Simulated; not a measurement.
## SrSeO3, single run

input.yaml:

```yaml
crystal:
  lattice:
    - [6.635424, 0.0, 0.0]
    - [0.0, 5.52925, 0.0]
    - [-1.346879, 0.0, 4.292898]
  atoms:
    - { symbol: Sr, position: [0.7016, 0.25, 0.3473] }
    - { symbol: Sr, position: [0.2984, 0.75, 0.6527] }
    - { symbol: Se, position: [0.1566, 0.25, 0.0639] }
    - { symbol: Se, position: [0.8434, 0.75, 0.9361] }
    - { symbol: O, position: [0.1081, 0.25, 0.6735] }
    - { symbol: O, position: [0.8919, 0.75, 0.3265] }
    - { symbol: O, position: [0.3287, 0.4855, 0.1743] }
    - { symbol: O, position: [0.6713, 0.9855, 0.8257] }
    - { symbol: O, position: [0.6713, 0.5145, 0.8257] }
    - { symbol: O, position: [0.3287, 0.0145, 0.1743] }
  symmetry: { tolerance: 0.0003 }
kpoints:
  mp_grid: { grid: [3, 3, 4], shift: [0, 0, 0] }
magnetization:
  spin_polarized: false
scf:
  occupations: { method: fermi_dirac }
  convergence: { dr2_threshold: 1.0e-11 }
hamiltonian:
  pseudopotentials: { kind: paw }
  xc: r2scan
total_charge: 1
basis:
  ecutwfc: 500
output:
  forces: true
  stress: true
  eigenvalues: true
  write_density: true
  write_potential: true
  elf: true
  volumetric_format: npy
```

Launch command:

```bash
dft run input.yaml --threads 1 --pin off --max-ram 2560MiB --backend cpu --events-out ev --progress --plain --runs-dir out
```

Origin of the cell: a database entry, scaled a little.

The smearing width isn't typed, so it takes its default of 0.1 eV.

Output (shortened):

```
SCF iter   1: F=—  HF=-21488.933919 eV  Δρ=2.52e-2  dr2=8.27e-1  dr2_τ=4.73e-1  defer=1
SCF iter   2: F=—  HF=-21488.823680 eV  Δρ=1.03e-2  dr2=2.28e-1  dr2_τ=1.21e-2  defer=58
SCF iter   3: F=—  HF=-21488.751979 eV  Δρ=2.89e-3  dr2=1.54e-2  dr2_τ=2.13e-3  defer=58
SCF iter   4: F=—  HF=-21488.747904 eV  Δρ=1.04e-3  dr2=1.75e-3  dr2_τ=8.67e-5  defer=58
SCF iter   5: F=—  HF=-21488.748202 eV  Δρ=4.37e-4  dr2=3.14e-4  dr2_τ=1.68e-5  defer=58
SCF iter   6: F=—  HF=-21488.748223 eV  Δρ=2.01e-4  dr2=9.30e-5  dr2_τ=1.77e-6  defer=58
SCF iter   7: F=—  HF=-21488.748194 eV  Δρ=7.32e-5  dr2=1.22e-5  dr2_τ=3.37e-7  defer=58
SCF iter   8: F=—  HF=-21488.748191 eV  Δρ=2.17e-5  dr2=9.17e-7  dr2_τ=5.14e-8  defer=58
SCF iter   9: F=—  HF=-21488.748323 eV  Δρ=9.52e-6  dr2=1.58e-7  dr2_τ=7.15e-9  defer=58
SCF iter  10: F=—  HF=-21488.748323 eV  Δρ=4.68e-6  dr2=3.72e-8  dr2_τ=1.53e-9  defer=58
SCF iter  11: F=—  HF=-21488.748323 eV  Δρ=1.28e-6  dr2=2.59e-9  dr2_τ=1.16e-10  defer=58
SCF iter  12: F=—  HF=-21488.748323 eV  Δρ=2.99e-7  dr2=1.99e-10  dr2_τ=1.38e-11  defer=58
SCF iter  13: F=-21488.748323 eV  HF=-21488.748323 eV  Δρ=8.12e-8  dr2=8.44e-12  dr2_τ=1.32e-12
SCF 1 converged in 13 iterations: F = -21488.748323 eV  dr2 = 8.44e-12
SCF converged after 13 iterations
Free energy (F): -21488.748323 eV
Harris-Foulkes:  -21488.748323 eV  (|F-HF|=0.00e0)
Internal energy: -21488.588716 eV  (E = F + TS)
E sigma→0 (E₀):  -21488.668519 eV
Entropy (-TS):   -0.159608 eV (-15.961 meV/atom)
Fermi energy:    5.558599 eV
--- Per-component energies (eV) ---
  E_band       = -1162.799252
  E_kinetic    = 1764.057620
  E_local      = -9224.171094  (includes V_loc(G=0)·N_el)
  E_nonlocal   = -487.790825
  E_hartree    = 3905.126919
  E_xc         = -951.622558
  E_vxc        = -1187.931033  (∫ρ·V_xc dr)
  E_paw        = -10250.945372  (= ΣΔE_a)
  E_vpaw       = 90.514023  (= ΣTr[D̂ρ^β])
  E_aug_tail   = 0.005543  (compensation charges beyond the density's cutoff)
  E_vtau       = 72.262569  (kinetic-family band-sum trace: ∫τ·v_τ [+ j·A + Jᵃ·Aᵃ] dr)
  E_ewald      = -6239.235688
  E_core_change = -4.013259  (= ΣΔE_core)
  E_smearing   = -0.159608  (= −TS)
  E_deformation_potential = 14.826502  (in the stress; not in F)
  Σ components = -21488.748323   (vs F -21488.748323, Δ=0.00e0)
--- Forces (eV/Å), atoms counted from 1 ---
  atom   1  Sr    -0.234435     0.000000    -0.006126
  atom   2  Sr     0.234435     0.000000     0.006126
  atom   3  Se     1.948063     0.000000     0.121560
  atom   4  Se    -1.948063     0.000000    -0.121560
  atom   5  O     -0.561358     0.000000    -0.230598
  atom   6  O      0.561358     0.000000     0.230598
  atom   7  O     -0.636568     0.015950    -0.014219
  atom   8  O      0.636568     0.015950     0.014219
  atom   9  O      0.636568    -0.015950     0.014219
  atom  10  O     -0.636568    -0.015950    -0.014219
  max |Σ_I F_I| component: 6.94e-18 eV/Å
--- Stress (GPa, compression-positive) ---
       -0.444371       0.000000       0.648727
        0.000000       2.745393       0.000000
        0.648727       0.000000       1.591112
  P = ⅓ Tr σ = 1.2974 GPa (12.974 kbar)
```

Caveats: charged cell with a uniform background, whose pressure depends on convention; no moments, though an odd count or open d shells may carry them; the k mesh is coarse if the cell is a metal.

The run took 15 s of wall time on 1 CPU thread(s) of a shared host, from the program's own first density.
